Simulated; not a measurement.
# Li3ClO (Cmmm): further runs

Runs on Li3ClO. Level: PBE. Tasks: relaxation of the atoms.

All numbers are computed with an electronic-structure code; they aren't measurements. Logs are shortened: lines on timing, memory, paths and dates and some standing lists are left out, and cuts for length are marked.

## (1) The cell of the first run

Symmetry: Cmmm, No. 65, orthorhombic system. The conventional cell has a = 5.500 Å, b = 5.555 Å, c = 3.908 Å, α = 90.00°, β = 90.00°, γ = 90.00°. Cl (site symmetry mmm) is surrounded by 12 Li at 2.75 to 2.78 Å. Around O (site symmetry mmm) lie 6 Li at 1.95 Å. Around Li (site symmetry mmm) lie 2 O at 1.95 Å. Li (site symmetry 2/m) has 2 O at 1.95 Å as nearest neighbours.

The cell comes from a database or a generator and needn't be the stable form of this composition.

## (2) Relaxation of the atoms, PBE (strained by -1 %)

input.yaml reads:

```yaml
crystal:
  lattice:
    - [3.908337, -0.019541685, 0.0]
    - [-0.019541685, 3.908337, 0.0]
    - [0.0, 0.0, 3.908337]
  atoms:
    - { symbol: Cl, position: [0.0, 0.0, 0.0] }
    - { symbol: O, position: [0.5, 0.5, 0.5] }
    - { symbol: Li, position: [0.5, 0.5, 0.0] }
    - { symbol: Li, position: [0.5, 0.0, 0.5] }
    - { symbol: Li, position: [0.0, 0.5, 0.5] }
hamiltonian:
  xc: pbe
  pseudopotentials: { kind: paw }
kpoints:
  mp_grid: { grid: [5, 5, 5] }
scf:
  occupations: { method: fermi_dirac, width: 0.05 }
output:
  forces: true
  stress: true
  eigenvalues: true
relax:
  f_tol: 0.01
  max_steps: 40
```

Potentials or basis: built-in PAW.

The run is started by

```
dft run input.yaml --threads 2 --pin off --max-ram 5632MiB --backend cpu --events-out ev --progress --plain --runs-dir out
```

Log:

```text
Warning: output.stress: scf.convergence.dr2_threshold = 1e-7 eV (the SCF's general default) is looser than the 5e-10 eV advised for a printed stress (1e-10 eV for each atom of the cell: 5). What an SCF threshold leaves in a stress goes as its square root, and in the free energy as the threshold itself, and one threshold admits the most on a small cell: of the crystals measured, under no hybrid functional and no lock of the moments, on runs that ended without the residual-converged pass, on stresses that held no estimate of that error, the worst erred by over 100 MPa in a component at 1e-7 eV an atom and by under 5 at 1e-10. Every solve of this run answers to scf.convergence.dr2_threshold, and the tensor of one is reported: a single SCF on the reported geometry and on this run's grids (its basis.xc_grid and basis.ecutrho_ratio typed), with scf.convergence.dr2_threshold at 5e-10 eV or tighter, prints it and tightens no other solve. Else set scf.convergence.dr2_threshold to 5e-10 eV or tighter. The threshold is an SCF's pass mark: one that does not reach it within its budget of iterations ends unconverged, or closes short of it on a stop that the run arms, and scf.convergence.dr2_threshold's page says what that costs each kind of run
Warning: RAYON_NUM_THREADS=2 ignored (pool sized by the plan → 2); use --threads N
Engine: dft, aarch64-unknown-linux-gnu
Pseudopotentials: kind: paw
Pseudopotential: Cl, paw, valence charge 7, recommended cutoff 420 eV (normal), Cl.paw
Pseudopotential: O, paw, valence charge 6, recommended cutoff 420 eV (normal), O.paw
Pseudopotential: Li, paw, valence charge 3, recommended cutoff 420 eV (normal), Li.paw
Functional definition: PBE
  parameter kappa = 0.804
  parameter beta = 0.06672455060314922
  exchange = pbe_x(kappa = kappa, mu = beta*pi^2/3)
  correlation = pbe_c(beta = beta)
Crystal: 5 atoms, lattice volume = 59.699 Å³
Basis set: ecut = 420 eV, 1189 PW (Γ), exchange–correlation on 54×54×54 points (8 copies of the dense FFT grid, shifted against one another)
Bands: 16, of which v1, the nominal top of the filled ones, is band 11 counted from 1 (10 counted from 0)
Symmetry: 8 space group operations
Space group: Cmmm (ITA 65), of the structure as read, at distance tolerance 3.9e-5 Å
k-points: 27 of 125
Non-local potential: Cl, projectors of the file, l = 0: 2, l = 1: 2, l = 2: 2
Non-local potential: O, projectors of the file, l = 0: 2, l = 1: 2, l = 2: 1
Non-local potential: Li, projectors of the file, l = 0: 3, l = 1: 2, l = 2: 1
PAW form: soft (Blöchl's): semilocal exchange-correlation on the pseudo side does not see the compensation charge
PAW one-centre angular grid: Cl, 110 points (default); XC on 64 Gauss nodes
PAW one-centre angular grid: O, 110 points (default); XC on 64 Gauss nodes
PAW one-centre angular grid: Li, 110 points (default); XC on 64 Gauss nodes
Initial density: superposition of atomic densities (neutral atoms: chi_scale 0, normalization atom), corrected by the library's trained network
Initial wavefunctions: pseudopotential atomic-orbital guess
Functional: x = pbe(κ = 0.804, μ = 0.2195149727645171), c = pbe(β = 0.06672455060314922)
SCF iter   1: F=—  HF=-2267.622122 eV  |F-HF|=—  |Δ(HF+E_count)|=         —  Δρ=1.19e-3  dr2=1.05e-3  ethr=1.77e-3  ⟨swp⟩=5.8  Hψ=2255  notcnv=0
preconditioner: auto → Resta (q_TF=auto, 2.310 Å⁻¹)  ε∞=3.2  [insulator: Δε(μ)=4.752 eV  Ē_g=12.939 eV  σ=0.050 eV  W_gap=1.00  n_scr=18 (ndim 8)  ℏωp=19.2 eV  f_vac=0.000  D(μ)=0.00/eV (n_scr^D=0)  ε∞_Penn≈3.2]
SCF iter   2: F=—  HF=-2267.621417 eV  |F-HF|=—  |Δ(HF+E_count)|=   7.05e-4  Δρ=3.06e-4  dr2=2.19e-5  ethr=4.76e-6  ⟨swp⟩=2.4  Hψ=847  notcnv=0
SCF iter   3: F=—  HF=-2267.621756 eV  |F-HF|=—  |Δ(HF+E_count)|=   3.39e-4  Δρ=1.65e-4  dr2=8.50e-6  ethr=9.95e-8  ⟨swp⟩=2.0  Hψ=702  notcnv=0
SCF iter   4: F=—  HF=-2267.621791 eV  |F-HF|=—  |Δ(HF+E_count)|=   3.50e-5  Δρ=8.23e-5  dr2=2.75e-6  ethr=3.87e-8  ⟨swp⟩=2.0  Hψ=621  notcnv=0
iter 5 did not close the SCF: its close was put off for the readings that it lacked (scf_convergence_deferred on its scf_iter line)
SCF iter   5: F=-2267.621790 eV  HF=-2267.621790 eV  |F-HF|=1.39e-7  |Δ(HF+E_count)|=   5.72e-7  Δρ=1.22e-5  dr2=4.97e-8  ethr=1.25e-8  ⟨swp⟩=2.0  Hψ=571  notcnv=0
SCF iter   6: F=-2267.621790 eV  HF=-2267.621790 eV  |F-HF|=3.54e-9  |Δ(HF+E_count)|=   1.45e-7  Δρ=2.90e-6  dr2=3.57e-9  ethr=2.26e-10  ⟨swp⟩=5.0  Hψ=1718  notcnv=0
SCF 1 converged in 6 iterations: F = -2267.621790 eV  dr2 = 3.57e-9
relax step   1: F+E_penalty+E_count = -2267.62179032 eV  Δ(F+E_penalty+E_count) = +0.000e0 eV  max|allowed force component| = 1.562e-29 eV/Å  Δτ_max = 0.0000 Å  (6 SCF iters, accepted)
SCF converged after 6 iterations
Free energy (F): -2267.621790 eV
Harris-Foulkes:  -2267.621790 eV  (|F-HF|=3.54e-9)
Internal energy: -2267.621790 eV  (E = F + TS)
E sigma→0 (E₀):  -2267.621790 eV
Fermi energy:    5.414285 eV
--- Per-component energies (eV) ---
  E_band       = -275.997958
  E_kinetic    = 405.134268
  E_local      = -937.190019  (includes V_loc(G=0)·N_el)
  E_nonlocal   = -22.945630
  E_hartree    = 305.485387
  E_xc         = -215.885962
  E_vxc        = -261.308568  (∫ρ·V_xc dr)
  E_paw        = -880.479516  (= ΣΔE_a)
  E_vpaw       = -70.662136  (= ΣTr[D̂ρ^β])
  E_aug_tail   = 0.002547  (compensation charges beyond the density's cutoff)
  E_ewald      = -921.742867
  E_smearing   = -0.000000  (= −TS)
  E_closure    = -0.000000  (closes the sum)
  Σ components = -2267.621790   (vs F -2267.621790, Δ=0.00e0)
--- Forces (eV/Å), atoms counted from 1 ---
  atom   1  Cl    -0.00000000    -0.00000000     0.00000000
  atom   2  O      0.00000000     0.00000000     0.00000000
  atom   3  Li     0.00000000     0.00000000     0.00000000
  atom   4  Li     0.00000000     0.00000000     0.00000000
  atom   5  Li     0.00000000     0.00000000     0.00000000
  max |Σ_I F_I| component: 7.02e-29 eV/Å
--- Stress (GPa, compression-positive) ---
       -0.868298       0.438621       0.000000
        0.438621      -0.868298       0.000000
        0.000000       0.000000      -0.867540
  P = ⅓ Tr σ = -0.8680 GPa (-8.680 kbar)
--- Band table (eV; the first three rows and the last of 27) ---
  k-point 0: bands = ["-40.5291", "-40.4649", "-40.4645", "-12.0826", "-11.2243", "0.0211", "0.0366", "0.0523", "2.4771", "2.5059", "2.5340", "7.7420", "10.0033", "10.0037", "14.5989", "14.6918"]
  k-point 1: bands = ["-40.5235", "-40.4696", "-40.4648", "-12.0149", "-11.3007", "-0.1448", "0.1833", "0.2119", "2.2867", "2.3368", "2.3820", "8.3484", "9.8221", "10.8079", "13.0086", "13.1184"]
  k-point 2: bands = ["-40.5109", "-40.4816", "-40.4647", "-11.8607", "-11.4677", "-0.4599", "0.5257", "0.5476", "2.0246", "2.0477", "2.0816", "9.2918", "9.5606", "11.9639", "12.0127", "12.1034"]
  k-point 26: bands = ["-40.4895", "-40.4827", "-40.4821", "-11.9273", "-11.2941", "-0.5540", "-0.5104", "-0.5040", "2.3544", "2.3689", "2.5468", "10.4145", "11.2348", "11.3127", "11.5441", "12.0062"]
--- Relaxed structure (1 steps of the walk, 1 accepted, 0 SCFs on fresh bases) ---
  F+E_penalty+E_count = -2267.62179032 eV   max|allowed force component| = 1.562e-29 eV/Å
  atoms:
    - { symbol: Cl, position: [0.0, 0.0, 0.0] }
    - { symbol: O, position: [0.49999999999999994, 0.49999999999999994, 0.4999999999999999] }
    - { symbol: Li, position: [0.49999999999999994, 0.49999999999999994, 0.0] }
    - { symbol: Li, position: [0.49999999999999994, 0.0, 0.4999999999999999] }
    - { symbol: Li, position: [0.0, 0.49999999999999994, 0.4999999999999999] }
```

Wall time 1.2 s (2 threads of Arm Neoverse V1, shared host); peak memory 0.32 GiB.

Results:

```
Free energy             : -2267.6218 eV
Pressure after relaxing : -0.9 GPa
Band gap on the k mesh  : 4.77 eV, indirect (least direct gap 5.12 eV)
```

Stress tensor (GPa, compression positive):
```
-0.87  0.44  0.00
 0.44 -0.87  0.00
 0.00  0.00 -0.87
```

Final structure:
```
Cl O Li
1.0
     3.90834   -0.01954    0.00000
    -0.01954    3.90834    0.00000
     0.00000    0.00000    3.90834
Cl O Li
1 1 3
Direct
  0.00000 0.00000 0.00000
  0.50000 0.50000 0.50000
  0.50000 0.50000 0.00000
  0.50000 0.00000 0.50000
  0.00000 0.50000 0.50000
```

Caveat: the relaxation stopped at its first step, so nothing moved; odd divisions of the mesh miss points on the zone boundary, where band edges often lie, so the gap on the mesh can be too wide; the thresholds are loose for stress.

## (3) Relaxation of the atoms, PBE (strained by +1 %)

input.yaml: that of step 2 with these lines changed.

```diff
@@ -2,4 +2,4 @@
   lattice:
-    - [3.908337, -0.019541685, 0.0]
-    - [-0.019541685, 3.908337, 0.0]
+    - [3.908337, 0.019541685, 0.0]
+    - [0.019541685, 3.908337, 0.0]
     - [0.0, 0.0, 3.908337]
```

Potentials or basis: built-in PAW.

The run is started by

```
dft run input.yaml --threads 2 --pin off --max-ram 5632MiB --backend cpu --events-out ev --progress --plain --runs-dir out
```

Log:

```text
Warning: output.stress: scf.convergence.dr2_threshold = 1e-7 eV (the SCF's general default) is looser than the 5e-10 eV advised for a printed stress (1e-10 eV for each atom of the cell: 5). What an SCF threshold leaves in a stress goes as its square root, and in the free energy as the threshold itself, and one threshold admits the most on a small cell: of the crystals measured, under no hybrid functional and no lock of the moments, on runs that ended without the residual-converged pass, on stresses that held no estimate of that error, the worst erred by over 100 MPa in a component at 1e-7 eV an atom and by under 5 at 1e-10. Every solve of this run answers to scf.convergence.dr2_threshold, and the tensor of one is reported: a single SCF on the reported geometry and on this run's grids (its basis.xc_grid and basis.ecutrho_ratio typed), with scf.convergence.dr2_threshold at 5e-10 eV or tighter, prints it and tightens no other solve. Else set scf.convergence.dr2_threshold to 5e-10 eV or tighter. The threshold is an SCF's pass mark: one that does not reach it within its budget of iterations ends unconverged, or closes short of it on a stop that the run arms, and scf.convergence.dr2_threshold's page says what that costs each kind of run
Warning: RAYON_NUM_THREADS=2 ignored (pool sized by the plan → 2); use --threads N
Engine: dft, aarch64-unknown-linux-gnu
Pseudopotentials: kind: paw
Pseudopotential: Cl, paw, valence charge 7, recommended cutoff 420 eV (normal), Cl.paw
Pseudopotential: O, paw, valence charge 6, recommended cutoff 420 eV (normal), O.paw
Pseudopotential: Li, paw, valence charge 3, recommended cutoff 420 eV (normal), Li.paw
Functional definition: PBE
  parameter kappa = 0.804
  parameter beta = 0.06672455060314922
  exchange = pbe_x(kappa = kappa, mu = beta*pi^2/3)
  correlation = pbe_c(beta = beta)
Crystal: 5 atoms, lattice volume = 59.699 Å³
Basis set: ecut = 420 eV, 1189 PW (Γ), exchange–correlation on 54×54×54 points (8 copies of the dense FFT grid, shifted against one another)
Bands: 16, of which v1, the nominal top of the filled ones, is band 11 counted from 1 (10 counted from 0)
Symmetry: 8 space group operations
Space group: Cmmm (ITA 65), of the structure as read, at distance tolerance 3.9e-5 Å
k-points: 27 of 125
Non-local potential: Cl, projectors of the file, l = 0: 2, l = 1: 2, l = 2: 2
Non-local potential: O, projectors of the file, l = 0: 2, l = 1: 2, l = 2: 1
Non-local potential: Li, projectors of the file, l = 0: 3, l = 1: 2, l = 2: 1
PAW form: soft (Blöchl's): semilocal exchange-correlation on the pseudo side does not see the compensation charge
PAW one-centre angular grid: Cl, 110 points (default); XC on 64 Gauss nodes
PAW one-centre angular grid: O, 110 points (default); XC on 64 Gauss nodes
PAW one-centre angular grid: Li, 110 points (default); XC on 64 Gauss nodes
Initial density: superposition of atomic densities (neutral atoms: chi_scale 0, normalization atom), corrected by the library's trained network
Initial wavefunctions: pseudopotential atomic-orbital guess
Functional: x = pbe(κ = 0.804, μ = 0.2195149727645171), c = pbe(β = 0.06672455060314922)
SCF iter   1: F=—  HF=-2267.622030 eV  |F-HF|=—  |Δ(HF+E_count)|=         —  Δρ=1.14e-3  dr2=9.36e-4  ethr=1.77e-3  ⟨swp⟩=5.7  Hψ=2255  notcnv=0
preconditioner: auto → Resta (q_TF=auto, 2.310 Å⁻¹)  ε∞=3.2  [insulator: Δε(μ)=4.752 eV  Ē_g=12.939 eV  σ=0.050 eV  W_gap=1.00  n_scr=18 (ndim 8)  ℏωp=19.2 eV  f_vac=0.000  D(μ)=0.00/eV (n_scr^D=0)  ε∞_Penn≈3.2]
SCF iter   2: F=—  HF=-2267.621415 eV  |F-HF|=—  |Δ(HF+E_count)|=   6.15e-4  Δρ=3.07e-4  dr2=2.37e-5  ethr=4.26e-6  ⟨swp⟩=2.5  Hψ=864  notcnv=0
SCF iter   3: F=—  HF=-2267.621760 eV  |F-HF|=—  |Δ(HF+E_count)|=   3.45e-4  Δρ=1.56e-4  dr2=8.00e-6  ethr=1.08e-7  ⟨swp⟩=2.0  Hψ=702  notcnv=0
SCF iter   4: F=—  HF=-2267.621791 eV  |F-HF|=—  |Δ(HF+E_count)|=   3.08e-5  Δρ=7.93e-5  dr2=2.45e-6  ethr=3.64e-8  ⟨swp⟩=2.0  Hψ=621  notcnv=0
iter 5 did not close the SCF: its close was put off for the readings that it lacked (scf_convergence_deferred on its scf_iter line)
SCF iter   5: F=-2267.621790 eV  HF=-2267.621790 eV  |F-HF|=9.85e-8  |Δ(HF+E_count)|=   3.85e-7  Δρ=1.06e-5  dr2=5.22e-8  ethr=1.12e-8  ⟨swp⟩=2.1  Hψ=590  notcnv=0
SCF iter   6: F=-2267.621790 eV  HF=-2267.621790 eV  |F-HF|=4.26e-9  |Δ(HF+E_count)|=   1.07e-7  Δρ=2.66e-6  dr2=2.72e-9  ethr=2.37e-10  ⟨swp⟩=4.9  Hψ=1708  notcnv=0
SCF 1 converged in 6 iterations: F = -2267.621790 eV  dr2 = 2.72e-9
relax step   1: F+E_penalty+E_count = -2267.62179032 eV  Δ(F+E_penalty+E_count) = +0.000e0 eV  max|allowed force component| = 5.309e-29 eV/Å  Δτ_max = 0.0000 Å  (6 SCF iters, accepted)
SCF converged after 6 iterations
Free energy (F): -2267.621790 eV
Harris-Foulkes:  -2267.621790 eV  (|F-HF|=4.26e-9)
Internal energy: -2267.621790 eV  (E = F + TS)
E sigma→0 (E₀):  -2267.621790 eV
Fermi energy:    5.414280 eV
--- Per-component energies (eV) ---
  E_band       = -275.998007
  E_kinetic    = 405.134491
  E_local      = -937.190489  (includes V_loc(G=0)·N_el)
  E_nonlocal   = -22.945543
  E_hartree    = 305.485653
  E_xc         = -215.886026
  E_vxc        = -261.308647  (∫ρ·V_xc dr)
  E_paw        = -880.479556  (= ΣΔE_a)
  E_vpaw       = -70.662118  (= ΣTr[D̂ρ^β])
  E_aug_tail   = 0.002547  (compensation charges beyond the density's cutoff)
  E_ewald      = -921.742867
  E_smearing   = -0.000000  (= −TS)
  E_closure    = -0.000000  (closes the sum)
  Σ components = -2267.621790   (vs F -2267.621790, Δ=0.00e0)
--- Forces (eV/Å), atoms counted from 1 ---
  atom   1  Cl    -0.00000000    -0.00000000     0.00000000
  atom   2  O      0.00000000     0.00000000     0.00000000
  atom   3  Li     0.00000000     0.00000000     0.00000000
  atom   4  Li     0.00000000     0.00000000     0.00000000
  atom   5  Li     0.00000000    -0.00000000     0.00000000
  max |Σ_I F_I| component: 1.13e-28 eV/Å
--- Stress (GPa, compression-positive) ---
       -0.868329      -0.438628       0.000000
       -0.438628      -0.868329       0.000000
        0.000000       0.000000      -0.867582
  P = ⅓ Tr σ = -0.8681 GPa (-8.681 kbar)
--- Band table (eV; the first three rows and the last of 27) ---
  k-point 0: bands = ["-40.5290", "-40.4649", "-40.4645", "-12.0826", "-11.2244", "0.0211", "0.0366", "0.0523", "2.4771", "2.5059", "2.5340", "7.7420", "10.0033", "10.0037", "14.5989", "14.6918"]
  k-point 1: bands = ["-40.5235", "-40.4696", "-40.4648", "-12.0149", "-11.3007", "-0.1448", "0.1833", "0.2119", "2.2867", "2.3367", "2.3820", "8.3484", "9.8221", "10.8079", "13.0086", "13.1184"]
  k-point 2: bands = ["-40.5109", "-40.4816", "-40.4647", "-11.8607", "-11.4677", "-0.4599", "0.5257", "0.5476", "2.0246", "2.0477", "2.0816", "9.2918", "9.5606", "11.9639", "12.0127", "12.1034"]
  k-point 26: bands = ["-40.4883", "-40.4838", "-40.4822", "-11.9270", "-11.2945", "-0.5531", "-0.5149", "-0.5075", "2.3492", "2.3637", "2.5728", "10.4988", "11.2004", "11.2692", "11.5572", "11.9665"]
--- Relaxed structure (1 steps of the walk, 1 accepted, 0 SCFs on fresh bases) ---
  F+E_penalty+E_count = -2267.62179032 eV   max|allowed force component| = 5.309e-29 eV/Å
  atoms:
    - { symbol: Cl, position: [0.0, 0.0, 0.0] }
    - { symbol: O, position: [0.49999999999999994, 0.49999999999999994, 0.4999999999999999] }
    - { symbol: Li, position: [0.49999999999999994, 0.49999999999999994, 0.0] }
    - { symbol: Li, position: [0.49999999999999994, 0.0, 0.4999999999999999] }
    - { symbol: Li, position: [0.0, 0.49999999999999994, 0.4999999999999999] }
```

Wall time 1.2 s (2 threads of Arm Neoverse V1, shared host); peak memory 0.32 GiB.

What came out:

| Item | Value |
| --- | --- |
| Free energy | -2267.6218 eV |
| Pressure after relaxing | -0.9 GPa |
| Band gap on the k mesh | 4.77 eV, indirect (least direct gap 5.12 eV) |

Final structure:
```
Cl O Li
1.0
     3.90834    0.01954    0.00000
     0.01954    3.90834    0.00000
     0.00000    0.00000    3.90834
Cl O Li
1 1 3
Direct
  0.00000 0.00000 0.00000
  0.50000 0.50000 0.50000
  0.50000 0.50000 0.00000
  0.50000 0.00000 0.50000
  0.00000 0.50000 0.50000
```

Caveat: the relaxation stopped at its first step, so nothing moved; odd divisions of the mesh miss points on the zone boundary, where band edges often lie, so the gap on the mesh can be too wide; the thresholds are loose for stress. A k mesh can miss the band edges.

(Part 1 of 2 ends here.)
